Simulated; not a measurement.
These are results of an electronic-structure code, DFT PBE, scalar-relativistic, plane waves, PAW, and for the lanthanide a 4f-in-core norm-conserving potential, not measurements. All cells share a 690 eV cutoff and Γ-centred k meshes spaced at most about 0.3 Å⁻¹ (about 0.25 or finer for metals, 2π included). No spin polarisation.

All energies are static (0 K, no zero-point motion).

Question: Order these relaxed structures of TbAs by energy, lowest first, with the energy over the lowest of them.
A.

```
Tb As
1.0
     0.00000    3.24715    3.24715
     3.24715    0.00000    3.24715
     3.24715    3.24715    0.00000
Tb As
1 1
Direct
  0.75000 0.75000 0.75000
  0.00000 0.00000 0.00000
```

B.

```
Tb As
1.0
     1.95370   -5.65265    0.00000
     1.95370    5.65265    0.00000
     0.00000    0.00000    4.36016
Tb As
2 2
Direct
  0.37298 0.62702 0.25000
  0.62702 0.37298 0.75000
  0.11747 0.88253 0.25000
  0.88253 0.11747 0.75000
```

C.

```
Tb As
1.0
     0.00000    2.92198    2.92198
     2.92198    0.00000    2.92198
     2.92198    2.92198    0.00000
Tb As
1 1
Direct
  0.00000 0.00000 0.00000
  0.50000 0.50000 0.50000
```

D.

```
Tb As
1.0
     2.20386   -2.85413    0.00000
     2.20386    2.85413    0.00000
     0.00000    0.00000    3.76649
Tb As
1 1
Direct
  0.50000 0.50000 0.50000
  0.00000 0.00000 0.00000
```

Answer: C (0 meV/atom), B (222 meV/atom), D (411 meV/atom), A (539 meV/atom). Forms: C rock salt type, Fm-3m; B Cmcm; D Cmmm; A zinc blende type, F-43m. Counting As atoms around Tb (those within 1.25 times the shortest such distance or 1.15 times the sum of covalent radii, 1.27 where that leaves under three; a plus sign parts nearer from farther groups): C has Tb 6; B has Tb 5+2; D has Tb 4+4; A has Tb 4. Origin: A, B and D, invented; C, reached from a cell as deposited in COD, among other starts.

Cells relaxed within their symmetry can be saddle points. Some candidate types were left out of the draw beforehand, so a known form may be missing.

The lanthanide is trivalent by construction, without f bands, f moments or other valences.
